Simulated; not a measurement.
TiNi:

```
CELL_PARAMETERS angstrom
2.88370 0.00000 0.00000
0.00000 4.10620 0.00000
-0.64457 0.00000 4.62268
ATOMIC_POSITIONS crystal
Ni 0.03870 0.75000 0.17480
Ni 0.96130 0.25000 0.82520
Ti 0.58870 0.25000 0.28160
Ti 0.41130 0.75000 0.71840
```

Base run:

| Item | Value |
| --- | --- |
| Program | unnamed code |
| Functional | PBEsol |
| Potentials or basis | all-electron LAPW, non-relativistic |
| Cutoff | 274 eV |
| Density cutoff | 1096 eV |
| Basis error allowed | 0.002 eV/atom |
| k mesh | 9 × 7 × 6 |
| Occupations | fermi-dirac, width 0.05 eV |
| Spin | collinear spin, ferromagnetic start |
| Starting moments | [1.0, 1.0, 1.0, 1.0] μB |

Its results: pressure -3.6 GPa; net moment 0.00 μB per cell; largest force 0.091 eV/Å.

Task: After a change of settings the same cell gave: pressure -5.9 GPa; net moment 0.00 μB per cell; largest force 0.143 eV/Å. Which change was it?
A. functional from PBEsol to r2SCAN; potentials or basis from all-electron LAPW, non-relativistic to all-electron LAPW, scalar-relativistic
B. potentials or basis from all-electron LAPW, non-relativistic to all-electron LAPW, scalar-relativistic
C. functional from PBEsol to LDA; potentials or basis from all-electron LAPW, non-relativistic to all-electron LAPW, scalar-relativistic

Result: B.

Not every run made on this cell is shown here.

Wall time of the runs with 4 atoms in the input: LDA band structure, 42 s; PBEsol band structure (4 runs), 42 to 53 s each; PBEsol single point, 54 s; r2SCAN band structure, 75 s. They ran on 4 threads of Arm Neoverse V2. This isn't a like-for-like benchmark. The hosts were shared with other jobs. The program was a development build.
